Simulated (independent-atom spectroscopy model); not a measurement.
Calculated for a thin film: kinematic factor at the mean atomic weight, Rutherford cross section in the laboratory frame with L'Ecuyer screening, area = atoms × cross section. Energy loss, isotope splitting and nuclear resonances are left out, resolution is ideal, and atoms about as light as the ion give no peak. Conditions: 2 MeV ⁴He ions, scattering angle 150°.

Problem. Which composition gives this spectrum?

```tsv
energy (keV)	relative intensity
1628	39.7
1839	100.0
```

In this model the signal per atom, relative to the largest, is 0.199 for the peak at 1628, 1.00 for the peak at 1839.

A. Hf₅Ge₃
B. Hf₂Ge
C. HfGe₂
D. Hf₃Ge₂

Solution. C. Assignments: 1628 Ge, 1839 Hf. Intensity over signal per atom gives Ge 39.7/0.199 ≈ 200, Hf 100.0/1.00 ≈ 100, in the ratio 2 : 1.
